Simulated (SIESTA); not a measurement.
A run of SIESTA 5.4.2 is set up as follows.

TiTeSe.fdf

```
SystemName                      TiTeSe
SystemLabel                     TiTeSe
NumberOfSpecies                 3
NumberOfAtoms                   3
%block ChemicalSpeciesLabel
  1  52 Te
  2  34 Se
  3  22 Ti
%endblock ChemicalSpeciesLabel

LatticeConstant                 1.0 Ang
%block LatticeVectors
     3.6851279116     0.0000000000     0.0000000000
    -1.8425639558     3.1914143876     0.0000000000
     0.0000000000     0.0000000000     6.6347506049
%endblock LatticeVectors
AtomicCoordinatesFormat         Fractional
%block AtomicCoordinatesAndAtomicSpecies
     0.6746160000     0.3390680000     0.2481170000  1  Te
     0.3235680000     0.6433960000     0.7625620000  2  Se
     0.0171590000    -0.0004540000     0.9824150000  3  Ti
%endblock AtomicCoordinatesAndAtomicSpecies

%block kgrid.MonkhorstPack
    6   0   0  0.0
    0   6   0  0.0
    0   0   3  0.0
%endblock kgrid.MonkhorstPack
XC.Functional                   GGA
XC.Authors                      PBEsol
PAO.BasisSize                   DZP
PAO.EnergyShift                 0.003 Ry
Mesh.Cutoff                     800 Ry
OccupationFunction              FD
ElectronicTemperature           0.05 eV
MaxSCFIterations                120
SCF.MustConverge                false
SCF.Mixer.Method                Pulay
SCF.Mixer.Weight                0.25
SCF.Mixer.History               8
SCF.DM.Tolerance                5.0e-05
SCF.H.Tolerance                 1.0e-03 eV
WriteForces                     true
Charge.Mulliken                 end
Siesta2Wannier90.WriteMmn       true
Siesta2Wannier90.WriteAmn       true
Siesta2Wannier90.WriteEig       true
Siesta2Wannier90.NumberOfBands  22
%block PAO.Basis
  Te 4
  n=5 0 2
    5.613 0.000
  n=5 1 2
    7.253 0.000
  n=4 2 2
    3.260 0.000
  n=5 2 1
    7.253
  Se 4
  n=4 0 2
    5.129 0.000
  n=4 1 2
    6.708 0.000
  n=3 2 2
    2.662 0.000
  n=4 2 1
    6.708
  Ti 5
  n=3 0 2
    3.151 0.000
  n=4 0 2
    8.703 0.000
  n=3 1 2
    3.568 0.000
  n=4 1 1
    8.703
  n=3 2 2
    6.267 0.000
%endblock PAO.Basis
```

TiTeSe.win

```
num_wann = 22
num_bands = 22
num_iter = 2000
num_cg_steps = 50
precond = true
conv_tol = 1.0e-7
conv_window = 5
num_print_cycles = 50
guiding_centres = true

begin unit_cell_cart
ang
   3.6851279116     0.0000000000     0.0000000000
  -1.8425639558     3.1914143876     0.0000000000
   0.0000000000     0.0000000000     6.6347506049
end unit_cell_cart

begin atoms_frac
Te    0.6746160000     0.3390680000     0.2481170000
Se    0.3235680000     0.6433960000     0.7625620000
Ti    0.0171590000    -0.0004540000     0.9824150000
end atoms_frac

begin projections
Te:d
Se:d
Se:s
Se:p
Ti:s
Ti:p
Ti:s:r=2
Ti:p:r=2
end projections

mp_grid = 5 5 2
begin kpoints
   0.0000000000     0.0000000000     0.0000000000
   0.0000000000     0.0000000000     0.5000000000
   0.0000000000     0.2000000000     0.0000000000
   0.0000000000     0.2000000000     0.5000000000
   0.0000000000     0.4000000000     0.0000000000
   0.0000000000     0.4000000000     0.5000000000
   0.0000000000     0.6000000000     0.0000000000
   0.0000000000     0.6000000000     0.5000000000
   0.0000000000     0.8000000000     0.0000000000
   0.0000000000     0.8000000000     0.5000000000
   0.2000000000     0.0000000000     0.0000000000
   0.2000000000     0.0000000000     0.5000000000
   0.2000000000     0.2000000000     0.0000000000
   0.2000000000     0.2000000000     0.5000000000
   0.2000000000     0.4000000000     0.0000000000
   0.2000000000     0.4000000000     0.5000000000
   0.2000000000     0.6000000000     0.0000000000
   0.2000000000     0.6000000000     0.5000000000
   0.2000000000     0.8000000000     0.0000000000
   0.2000000000     0.8000000000     0.5000000000
   0.4000000000     0.0000000000     0.0000000000
   0.4000000000     0.0000000000     0.5000000000
   0.4000000000     0.2000000000     0.0000000000
   0.4000000000     0.2000000000     0.5000000000
   0.4000000000     0.4000000000     0.0000000000
   0.4000000000     0.4000000000     0.5000000000
   0.4000000000     0.6000000000     0.0000000000
   0.4000000000     0.6000000000     0.5000000000
   0.4000000000     0.8000000000     0.0000000000
   0.4000000000     0.8000000000     0.5000000000
   0.6000000000     0.0000000000     0.0000000000
   0.6000000000     0.0000000000     0.5000000000
   0.6000000000     0.2000000000     0.0000000000
   0.6000000000     0.2000000000     0.5000000000
   0.6000000000     0.4000000000     0.0000000000
   0.6000000000     0.4000000000     0.5000000000
   0.6000000000     0.6000000000     0.0000000000
   0.6000000000     0.6000000000     0.5000000000
   0.6000000000     0.8000000000     0.0000000000
   0.6000000000     0.8000000000     0.5000000000
   0.8000000000     0.0000000000     0.0000000000
   0.8000000000     0.0000000000     0.5000000000
   0.8000000000     0.2000000000     0.0000000000
   0.8000000000     0.2000000000     0.5000000000
   0.8000000000     0.4000000000     0.0000000000
   0.8000000000     0.4000000000     0.5000000000
   0.8000000000     0.6000000000     0.0000000000
   0.8000000000     0.6000000000     0.5000000000
   0.8000000000     0.8000000000     0.0000000000
   0.8000000000     0.8000000000     0.5000000000
end kpoints
```

Potentials or basis: PseudoDojo 0.4 standard (PBEsol files), DZP (energy shift 0.003 Ry; two zetas on semicore shells).

Run with:

```sh
$ wannier90.x -pp TiTeSe
$ siesta TiTeSe.fdf > TiTeSe.out 2>&1
$ wannier90.x TiTeSe
```

Predict the total Wannier spread.

22.69 Å² over 22 functions.

Predict the largest force.

0.719 eV/Å.

What does it give for the band gap on the k mesh?

None (metal or under the smearing width).

What does it give for the pressure?

-1.6 GPa.

Stress tensor (GPa, compression positive):
```
-2.87 -0.09 -0.11
-0.09 -1.85 -1.41
-0.11 -1.41 -0.20
```

Caveat: the cell is metallic, so the lowest bands form no isolated group; the basis of atomic orbitals isn't converged, which shifts pressures, moduli and gaps. The run has no spin-orbit coupling, so splittings on Te are missing.

Timing: the SIESTA run behind this (3 atoms in its input) took 2.4 min of wall time on one thread of Arm Neoverse V1. The host was shared with other jobs.
